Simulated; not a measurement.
CuO (Tenorite):

```
Cu O
1.0
     2.34465   -1.71340    0.00000
     2.34465    1.71340    0.00000
    -0.86055    0.00000    5.05944
Cu O
2 2
Cartesian
  0.7420 -0.8457 2.5297
  1.1723 0.8457 0.0000
  1.6421 0.2841 3.8133
  2.0724 -0.2841 1.2836
```

Base run:

| Property | Result |
| --- | --- |
| Program | unnamed code |
| Functional | PBEsol |
| Potentials or basis | built-in PAW |
| Cutoff | 420 eV (not typed: the program's choice for these potentials) |
| k mesh | 10 × 10 × 5 |
| Occupations | fermi-dirac, width 0.05 eV |
| Spin | no spin polarisation |
| Hubbard terms | Cu d U = 1 eV |

Its results: band gap on the k mesh none (metal or under the smearing width); pressure -2.3 GPa; largest force 0.757 eV/Å.

Question: The run is repeated on the same cell with these changes: hubbard terms from Cu d U = 1 eV to Cu d U = 5 eV. What comes out?

Answer: Band gap on the k mesh none (metal or under the smearing width); pressure -0.3 GPa; largest force 0.791 eV/Å.

Caveats: the run has no spin polarisation; U without spin polarisation on a metal has little footing; the PAW data sets come from PBE, with cores solved anew for the run's functional, which leaves a small shift of forces and pressure.

Run times: two timed runs behind this (PBEsol+U band structure; inputs of 4 atoms) needed 18 s of wall time each, on 2 threads of Intel Xeon Platinum 8259CL (Skylake/Cascade Lake). Launch command: `dft run input.yaml --threads 2 --pin off --max-ram 5632MiB --backend cpu --events-out ev --progress --plain --runs-dir out`. The hosts were shared, so the times are rough. The program was a development build.
